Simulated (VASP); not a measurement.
# MoSe2 (R3m) in VASP: relaxation of cell and atoms with PBE

Aim: the relaxation of cell and atoms of MoSe2 with PBE.

Program: VASP 6.6.1. These are calculated values, not measurements. Logs are shortened: lines on timing, memory, paths and dates and some standing lists are left out, and cuts for length are marked.

## Step 1: The crystal as given

The structure is trigonal, space group R3m (No. 160). Conventional cell: a = 3.320 Å, b = 3.320 Å, c = 20.579 Å, α = 90.00°, β = 90.00°, γ = 120.00°. Mo (site symmetry 3m) is surrounded by 6 Se at 2.53 Å. Se (site symmetry 3m) has 3 Mo at 2.53 Å as nearest neighbours. Se (site symmetry 3m) has 3 Mo at 2.53 Å as nearest neighbours.

Measurements of this composition are mostly on another form, of space group No. 194.

## Step 2: Relaxation of cell and atoms, PBE

The input, INCAR:

```
PREC     = Accurate       # precision mode
ENCUT    = 600            # plane-wave cutoff, eV
EDIFF    = 1E-6           # SCF threshold, eV
ISMEAR   = -1             # smearing method
SIGMA    = 0.05           # smearing width, eV
LREAL    = False          # projectors in reciprocal space
LASPH    = True           # aspherical terms in the spheres
NELM     = 100            # most SCF steps
ALGO     = Fast           # electronic algorithm
ISIF     = 3              # what is computed and relaxed
LWAVE    = False          # write WAVECAR
LCHARG   = False          # write CHGCAR
GGA      = PE             # functional
IBRION   = 2              # ionic algorithm
NSW      = 60             # ionic steps
EDIFFG   = -0.01          # ionic threshold
```

The input, KPOINTS:

```
regular mesh
0
Gamma
  7 7 7
```

The input, POSCAR:

```
MoSe2
1.0
    1.6600684646      0.9584409749      6.8597863850
   -1.6600684646      0.9584409749      6.8597863850
    0.0000000000     -1.9168819498      6.8597863850
Mo Se
1 2
Direct
    0.6667599600      0.6667599600      0.6667599600
    0.2530624500      0.2530624500      0.2530624500
    0.4138445900      0.4138445900      0.4138445900
```

Potentials or basis: VASP PAW PBE potentials, release 64 (Mo_sv, Se).

Command:

```console
$ cat potpaw_PBE.64/Mo_sv/POTCAR potpaw_PBE.64/Se/POTCAR > POTCAR
$ mpirun -np 1 vasp_std > vasp.out
```

OUTCAR:

```text
PREC = Accurate
   ENCUT = 600
   EDIFF = 1E-6
   ISMEAR = -1
   LREAL = False
   LASPH = True
   NELM = 100
   ISIF = 3
   GGA = PE
   IBRION = 2
   NSW = 60
   EDIFFG = -0.01

 ion  position               nearest neighbor table
   1  0.667  0.667  0.667-   2 2.53   2 2.53   2 2.53   3 2.53   3 2.53   3 2.53
   2  0.253  0.253  0.253-   1 2.53   1 2.53   1 2.53
   3  0.414  0.414  0.414-   1 2.53   1 2.53   1 2.53

  LATTYP: Found a trigonal (rhomboedric) cell.
 ALAT       =     7.1225771781
 COS(alpha) =     0.8913555196

  Lattice vectors:

 A1 = (   1.6600684646,   0.9584409749,   6.8597863850)
 A2 = (  -1.6600684646,   0.9584409749,   6.8597863850)
 A3 = (   0.0000000000,  -1.9168819498,   6.8597863850)

Analysis of symmetry for initial positions (statically):
=====================================================================
 Subroutine PRICEL returns:
 Original cell was already a primitive cell.

 Routine SETGRP: Setting up the symmetry group for a
 trigonal (rhombohedral) supercell.

 Subroutine GETGRP returns: Found  6 space group operations
 (whereof  6 operations were pure point group operations)
 out of a pool of 12 trial point group operations.

The static configuration has the point symmetry C_3v.

Analysis of symmetry for dynamics (positions and initial velocities):
=====================================================================
 Subroutine PRICEL returns:
 Original cell was already a primitive cell.

 Routine SETGRP: Setting up the symmetry group for a
 trigonal (rhombohedral) supercell.

 Subroutine GETGRP returns: Found  6 space group operations
 (whereof  6 operations were pure point group operations)
 out of a pool of 12 trial point group operations.

The dynamic configuration has the point symmetry C_3v.

 Subroutine INISYM returns: Found  6 space group operations
 (whereof  6 operations are pure point group operations),
 and found     1 'primitive' translations

----------------------------------------------------------------------------------------

                                     Primitive cell

  volume of cell :      65.4867

  direct lattice vectors                    reciprocal lattice vectors
     1.660068465  0.958440975  6.859786385     0.301192397  0.173893511  0.048592378
    -1.660068465  0.958440975  6.859786385    -0.301192397  0.173893511  0.048592378
     0.000000000 -1.916881950  6.859786385     0.000000000 -0.347787023  0.048592378

  length of vectors
     7.122577178  7.122577178  7.122577178     0.351165250  0.351165250  0.351165250

  position of ions in fractional coordinates (direct lattice)
     0.666759960  0.666759960  0.666759960
     0.253062450  0.253062450  0.253062450
     0.413844590  0.413844590  0.413844590

  ion indices of the primitive-cell ions
   primitive index   ion index
                 1           1
                 2           2
                 3           3

----------------------------------------------------------------------------------------

 KPOINTS: regular mesh

Automatic generation of k-mesh.
 Grid dimensions read from file:
 generate k-points for:    7    7    7

 Generating k-lattice:

  Cartesian coordinates                     Fractional coordinates (reciprocal lattice)
     0.043027485  0.024841930  0.006941768     0.142857143  0.000000000  0.000000000
    -0.043027485  0.024841930  0.006941768     0.000000000  0.142857143  0.000000000
     0.000000000 -0.049683860  0.006941768     0.000000000  0.000000000  0.142857143

  Length of vectors
     0.050166464  0.050166464  0.050166464

  Shift w.r.t. Gamma in fractional coordinates (k-lattice)
     0.000000000  0.000000000  0.000000000

 Subroutine IBZKPT returns following result:
 ===========================================

 Found     44 irreducible k-points:

 Following reciprocal coordinates:
            Coordinates               Weight
  0.000000  0.000000  0.000000      1.000000
  0.142857  0.000000  0.000000      6.000000
  0.285714  0.000000 -0.000000      6.000000
  0.428571  0.000000  0.000000      6.000000
  0.142857  0.142857  0.000000      6.000000
  0.285714  0.142857  0.000000     12.000000
[... 16 lines left out ...]
  0.285714  0.285714  0.142857      6.000000
  0.428571  0.285714  0.142857     12.000000
 [... further k-points ...]
   k-points           NKPTS =     44   k-points in BZ     NKDIM =     44   number of bands    NBANDS=     17
   number of dos      NEDOS =    301   number of ions     NIONS =      3
   total plane-waves  NPLWV = 216000
   dimension x,y,z NGX =    60 NGY =   60 NGZ =   60
   dimension x,y,z NGXF=   120 NGYF=  120 NGZF=  120
   ions per type =               1   2
   NGX,Y,Z   is equivalent  to a cutoff of  14.00, 14.00, 14.00 a.u.
   NGXF,Y,Z  is equivalent  to a cutoff of  28.01, 28.01, 28.01 a.u.
 SYSTEM =  unknown system
   PREC   = accura    normal or accurate (medium, high low for compatibility)
   ISTART =      0    job   : 0-new  1-cont  2-samecut
   ICHARG =      2    charge: 1-file 2-atom 10-const
   ISPIN  =      1    spin polarized calculation?
   LNONCOLLINEAR =      F non collinear calculations
   LSORBIT =      F    spin-orbit coupling
   LASPH  =      T    aspherical Exc in radial PAW
   ENCUT  =  600.0 eV  44.10 Ry    6.64 a.u.  14.23 14.23 14.23*2*pi/ulx,y,z
   NELM   =    100;   NELMIN=  2; NELMDL= -5     # of ELM steps
   EDIFF  = 0.1E-05   stopping-criterion for ELM
   LREAL  =      F    real-space projection
   EDIFFG = -.1E-01   stopping-criterion for IOM
   NSW    =     60    number of steps for IOM
   IBRION =      2    ionic relax: 0-MD 1-quasi-New 2-CG
   NFREE  =      1    steps in history (QN), initial steepest desc. (CG)
   ISIF   =      3    stress and relaxation
   ISYM   =      2    0-nonsym 1-usesym 2-fastsym
   POTIM  = 0.5000    time-step for ionic-motion
   TEBEG  =    0.0;   TEEND  =   0.0 temperature during run
   PSTRESS=    0.0 pullay stress
   NELECT =      26.0000    total number of electrons
   NUPDOWN=      -1.0000    fix difference up-down
   EMIN   =  10.00;   EMAX   =-10.00  energy-range for DOS
   EFERMI =   0.00;   METHOD = LEGACY
   ISMEAR =    -1;   SIGMA  =   0.05  broadening in eV -4-tet -1-fermi 0-gaus
   EFERMI_NEDOS =   21; number of points for ismear=-14 and -15
   IALGO  =     68    algorithm
   IMIX   =      4    mixing-type and parameters
     AMIX     =   0.40;   BMIX     =  1.00
     AMIX_MAG =   1.60;   BMIX_MAG =  1.00
  volume/ion in A,a.u.               =      21.83       147.31
  Fermi-wavevector in a.u.,A,eV,Ry     =   1.203229  2.273773 19.697964  1.447759
  Thomas-Fermi vector in A             =   2.338988
   LORBIT       =      0    0 simple, 1 ext, 2 COOP (PROOUT), +10 PAW based schemes
   GGA     = PE    functional components
   LHFCALC =     F    Hartree Fock is set to
   AEXX    =    0.0000 exact exchange contribution
   IVDW    =     0    specifies the selected vdW correction
   LEPSILON=     F    determine dielectric tensor
   LRPA    =     F    only Hartree local field effects (RPA)
 conjugate gradient relaxation of ions
 non-spin polarized calculation
 RMM-DIIS sequential band-by-band and
  energy-cutoff  :      600.00
  volume of cell :       65.49
 maximum number of plane-waves:      2212
 NGX is ok and might be reduce to    60
   NGX = 29   NGY = 29   NGZ = 29

--------------------------------------- Ionic step        1  -------------------------------------------

 number of electron      26.0000000 magnetization

 Free energy of the ion-electron system (eV)
  ---------------------------------------------------
  ext. energy  EPLUGINS =         0.00000000
  ---------------------------------------------------
  free energy    TOTEN  =       -19.97652467 eV

  energy without entropy =      -19.97652448  energy(sigma->0) =      -19.97652458

------------------------ aborting loop because EDIFF is reached ----------------------------------------

  FORCE on cell =-STRESS in cart. coord.  units (eV):
  Direction    XX          YY          ZZ          XY          YZ          ZX
  --------------------------------------------------------------------------------------
  -------------------------------------------------------------------------------------
  Total        0.4319810      0.4319810      1.0619991      0.0000000      0.0000000      0.0000000
  in kB       10.5687114     10.5687114     25.9825350      0.0000000      0.0000000      0.0000000
  external PRESSURE =      15.7066526 kB  Pullay stress =       0.0000000 kB
[... 92 lines left out ...]
  FREE ENERGIE OF THE ION-ELECTRON SYSTEM (eV)
  ---------------------------------------------------
  free  energy   TOTEN  =       -19.9818127837 eV

  energy  without entropy=      -19.9818126096  energy(sigma->0) =      -19.98181270

 E-fermi :   5.6712     XC(G=0): -10.0174

 val. band max:        5.0479819802   @ k =   0.4286   0.4286   0.4286
 cond. band min:       6.3857451297   @ k =  -0.1429   0.1429   0.0000
 fundamental gap:      1.3377631495
 Fermi energy:         5.6712459549

 k-point     1 :       0.0000    0.0000    0.0000
  band No.  band energies     occupation
      1     -55.9034      2.00000
      2     -30.0459      2.00000
      3     -29.8829      2.00000
      4     -29.8829      2.00000
      5      -9.2515      2.00000
      6      -8.1531      2.00000
[... 457 lines left out ...]
      4     -29.9169      2.00000
      5      -8.4586      2.00000
      6      -7.8289      2.00000
[... 9 lines left out ...]
     16       7.3271      0.00000
     17       8.6269      0.00000

 [... further k-points ...]

[... ionic steps 4 to 26 ...]

--------------------------------------- Ionic step       27  -------------------------------------------

 number of electron      26.0000000 magnetization

------------------------ aborting loop because EDIFF is reached ----------------------------------------
[... 69 lines left out ...]
--------------------------------------- Ionic step       29  -------------------------------------------

 number of electron      26.0000000 magnetization

 Free energy of the ion-electron system (eV)
  ---------------------------------------------------
  ext. energy  EPLUGINS =         0.00000000
  ---------------------------------------------------
  free energy    TOTEN  =       -19.98972767 eV

  energy without entropy =      -19.98972764  energy(sigma->0) =      -19.98972766

 E-fermi :   5.0635     XC(G=0):  -9.5863

 val. band max:        4.3444111123   @ k =   0.4286   0.4286   0.4286
 cond. band min:       5.8654272938   @ k =  -0.1429   0.1429   0.0000
 fundamental gap:      1.5210161816
 Fermi energy:         5.0634853916

 k-point     1 :       0.0000    0.0000    0.0000
  band No.  band energies     occupation
      1     -56.5009      2.00000
      2     -30.6422      2.00000
      3     -30.4846      2.00000
      4     -30.4846      2.00000
      5      -9.8258      2.00000
      6      -8.7793      2.00000
[... 457 lines left out ...]
      4     -30.5184      2.00000
      5      -9.0668      2.00000
      6      -8.4135      2.00000
[... 9 lines left out ...]
     16       6.6663      0.00000
     17       8.0346      0.00000

 [... further k-points ...]
[... 5 lines left out ...]
  --------------------------------------------------------------------------------------
  -------------------------------------------------------------------------------------
  Total        0.0176079      0.0176079      0.0264233     -0.0000000     -0.0000000     -0.0000000
  in kB        0.3957770      0.3957770      0.5939218     -0.0000000     -0.0000000     -0.0000000
  external PRESSURE =       0.4618253 kB  Pullay stress =       0.0000000 kB
[... 18 lines left out ...]
  FREE ENERGIE OF THE ION-ELECTRON SYSTEM (eV)
  ---------------------------------------------------
  free  energy   TOTEN  =       -19.9897276658 eV

  energy  without entropy=      -19.9897276448  energy(sigma->0) =      -19.98972766

 reached required accuracy - stopping structural energy minimisation
```

Run time: 30 min. Hardware: 1 thread of Intel Xeon 6975P-C (Granite Rapids), shared host; peak memory 0.55 GiB.

Results:

- Free energy: -19.9897 eV
- Relaxed volume: 23.76 Å³/atom
- Relaxed cell: a = 7.702 Å, b = 7.702 Å, c = 7.702 Å, α = 24.90°, β = 24.90°, γ = 24.90°
- Space group after relaxing (to 0.05 Å): R3m (No. 160)
- Energy gained by relaxing: 4.4 meV/atom
- Ionic steps: 29
- Pressure after relaxing: 0.0 GPa
- Largest force after relaxing: 0.006 eV/Å
- Band gap on the k mesh: 1.52 eV, indirect (least direct gap 1.80 eV)

Forces in eV/Å, atoms in the order of the input:
```
Mo   0.000  0.000  0.006
Se   0.000  0.000 -0.006
Se   0.000  0.000  0.000
```

The path:
```tsv
step	energy change (eV)	largest force (eV/Å)	pressure (GPa)	volume (Å³)
1	0.0000	0.2538	1.57	65.49
2	0.0113	0.5100	-2.75	67.53
3	-0.0053	0.0388	-0.06	66.21
4	-0.0053	0.0341	-0.04	66.20
5	-0.0057	0.0457	0.05	66.18
6	-0.0059	0.0683	0.19	66.14
7	-0.0062	0.0698	0.15	66.24
8	-0.0069	0.0943	0.02	66.54
9	-0.0079	0.1576	-0.19	67.13
10	-0.0081	0.2809	-0.57	68.32
11	-0.0083	0.2166	-0.37	67.72
12	-0.0084	0.2119	-0.36	67.75
13	-0.0089	0.1963	-0.27	67.85
14	-0.0097	0.1632	-0.17	68.06
15	-0.0109	0.0943	0.09	68.46
16	-0.0116	0.0877	0.61	69.26
17	-0.0122	0.0604	0.48	69.73
18	-0.0129	0.0946	0.10	71.15
19	-0.0131	0.0443	-0.02	71.29
20	-0.0131	0.0222	-0.15	71.42
21	-0.0131	0.0197	-0.15	71.40
22	-0.0131	0.0259	-0.10	71.35
23	-0.0131	0.0194	-0.12	71.37
24	-0.0132	0.0048	-0.04	71.33
25	-0.0132	0.0137	0.00	71.31
26	-0.0132	0.0161	0.00	71.31
27	-0.0132	0.0203	-0.01	71.30
28	-0.0132	0.0085	0.06	71.28
29	-0.0132	0.0058	0.05	71.28
```

Final structure:
```yaml
crystal:
  lattice:
    - [1.66081, 0.95887, 7.45994]
    - [-1.66081, 0.95887, 7.45994]
    - [0.00000, -1.91774, 7.45994]
  atoms:
    - { symbol: Mo, position: [0.66677, 0.66677, 0.66677] }
    - { symbol: Se, position: [0.25882, 0.25882, 0.25882] }
    - { symbol: Se, position: [0.40808, 0.40808, 0.40808] }
```

Caveat: an odd mesh through Γ misses points on the zone boundary, where band edges often lie. A hybrid or GW would open this gap; PBE tends to underestimate it.
